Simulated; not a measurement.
## What moves the field gradients of Si3N4?

Cell of run 1: an entry of the Crystallography Open Database (COD).

Space group P31c (No. 159); a = 7.7809, c = 5.6407 Å, γ = 120.00°.

| site | Wyckoff | site symmetry | x | y | z |
| --- | --- | --- | --- | --- | --- |
| Si1 | 6c | 1 | 0.0808 | 0.5182 | 0.6898 |
| Si7 | 6c | 1 | 0.2506 | 0.1688 | 0.4741 |
| N13 | 2a | 3.. | 0.0000 | 0.0000 | 0.5000 |
| N15 | 2b | 3.. | 0.3333 | 0.6667 | 0.6368 |
| N17 | 6c | 1 | 0.6570 | 0.6142 | 0.4674 |
| N23 | 6c | 1 | 0.3102 | 0.3160 | 0.7279 |

One atom of each set is listed.

Relaxed positions (PBE, cell held):

Si1 (0.0824, 0.5120, 0.6903)
Si7 (0.2535, 0.1675, 0.4829)
N13 (0.0000, 0.0000, 0.4838)
N15 (0.3333, 0.6667, 0.6329)
N17 (0.6557, 0.6101, 0.4631)
N23 (0.3155, 0.3187, 0.7295)

All runs are DFT with the program (plane waves and PAW, scalar-relativistic unless spin–orbit coupling is named, Γ-centred meshes, Fermi–Dirac smearing where given) in this cell.

Run 1: PBE, atoms as given; 420 eV, 4×4×5 k-points, smearing 0.02 eV.
Run 2: PBE, atoms relaxed; 420 eV, 4×4×5 k-points, smearing 0.02 eV.
Run 3: r2SCAN, at the relaxed atoms; 500 eV, 4×4×5 k-points, smearing 0.02 eV.

**Question.** What does each run give, and what moves the gradients most?

**Answer.** 

| run | Si1 V_zz (η) | Si7 V_zz (η) | N17 V_zz (η) |
| --- | --- | --- | --- |
| 1 | 2.08 (0.78) | -1.68 (0.29) | -4.85 (0.14) |
| 2 | -1.54 (0.98) | 0.87 (0.72) | -4.63 (0.12) |
| 3 | -1.57 (0.99) | 0.88 (0.75) | -4.60 (0.12) |

V_zz in 10²¹ V/m²; 3 of the 6 sets of like atoms are followed. Against run 1, the gradient tensors on these sites move by at most 2.16 in run 2 (Si7), 2.16 in run 3 (Si7). Taken one at a time, the positions of the atoms (as given or relaxed) move the tensors on these sites by up to 2.16 (largest principal value of the change, on Si7), the functional (r2SCAN with its higher cutoff) by 0.04 (Si1). On some sites the largest principal value moves to another axis from run to run, and the sign of V_zz can flip with it.

In run 1 the atoms aren't at the calculated equilibrium (largest force 1.9 eV/Å).

Time and hardware: 3 timed runs behind this (inputs of 28 atoms) took 37 s to 1.7 min of wall time each, on one thread of Intel Xeon Platinum 8375C (Ice Lake). Launch command: `dft run input.yaml --threads 1 --pin off --max-ram 2560MiB --backend cpu --events-out ev --progress --plain --runs-dir out`. The hosts were shared, so the times are rough. The program was a development build.
